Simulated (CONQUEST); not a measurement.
NiH2O2:

```
Ni O H
1.0
     3.12680    0.00000    0.00000
     0.00000    4.60600    0.00000
     0.00000    0.00000    5.41578
Ni O H
2 4 4
Direct
  0.00000 0.00000 0.00000
  0.50000 0.00000 0.50000
  0.00000 0.78470 0.33333
  0.50000 0.78470 0.83333
  0.00000 0.21530 0.66667
  0.50000 0.21530 0.16667
  0.00000 0.54630 0.33333
  0.50000 0.54630 0.83333
  0.00000 0.45370 0.66667
  0.50000 0.45370 0.16667
```

* Program: CONQUEST 1.3
* Task: single point
* Functional: PBE
* Potentials or basis: PseudoDojo NC PBE, DZP, grid cutoff 150 Ha
* k mesh: 9 × 6 × 5
* Occupations: fermi-dirac, width 0.05 eV
* Spin: collinear spin, ferromagnetic start
* Starting moments: [1.0, 1.0, 0.0, 0.0, 0.0, 0.0, 0.0, 0.0, 0.0, 0.0] μB

On this cell: pressure -5.5 GPa; largest force 3.793 eV/Å; net moment 4.00 μB per cell; site moments Ni +1.60; O +0.19; H +0.01 μB; band gap on the k mesh 0.97 eV.

The same run follows on a disturbed copy (atoms moved at random, drawn with an rms of 0.05 Å):

```xyz
10
Lattice="3.1268 0.0000 0.0000 0.0000 4.6060 0.0000 0.0000 0.0000 5.4158" Properties=species:S:1:pos:R:3 pbc="T T T"
Ni    0.0334    0.0286    0.0368
Ni    1.5968    0.0286    2.7447
O     1.5582    3.5765    4.5206
O     3.1216    3.5765    1.8127
O     0.0150    0.9596    3.6389
O     1.5784    0.9596    0.9310
H     0.0102    2.5644    1.7692
H     1.5736    2.5644    4.4771
H     1.5422    2.0506    0.9239
H     3.1056    2.0506    3.6318
```

Question: What changes?

Answer: The energy moves by -38.7 meV/atom; pressure -2.0 GPa; largest force 3.935 eV/Å; net moment 4.00 μB per cell; site moments Ni +1.60; O +0.18, +0.20; H +0.01 μB; band gap on the k mesh 1.03 eV.

Forces in eV/Å, atoms in the order of the input:
```
Ni  -0.305 -0.673 -0.185
Ni  -0.305 -0.673 -0.185
O    0.222 -1.310  0.052
O    0.222 -1.310  0.052
O   -0.031  3.935  0.062
O   -0.031  3.935  0.062
H   -0.077  1.223  0.126
H   -0.077  1.223  0.126
H    0.176 -3.118 -0.020
H    0.176 -3.118 -0.020
```

Stress tensor (GPa, compression positive):
```
  5.94   0.69  -0.14
  0.69 -17.63  -0.61
 -0.14  -0.61   5.84
```

Caveats: the box holds several primitive cells, so bands are folded and the points are those of the box's own zone; moments can come out somewhat high in this basis; an odd mesh through Γ misses points on the zone boundary, where band edges often lie; the basis of atomic orbitals isn't converged, which shifts pressures, moduli and gaps; forces of over 1 eV/Å show positions far from the minimum, so gaps and moduli don't describe the material at rest (some runs).

Time and hardware: two timed runs behind this (PBE single point) took 4.2 min of wall time each, on one thread of AMD EPYC 9R45 (Zen 5). Launch command: `OMP_NUM_THREADS=1 Conquest`. The hosts were shared with other jobs, which can slow a run.
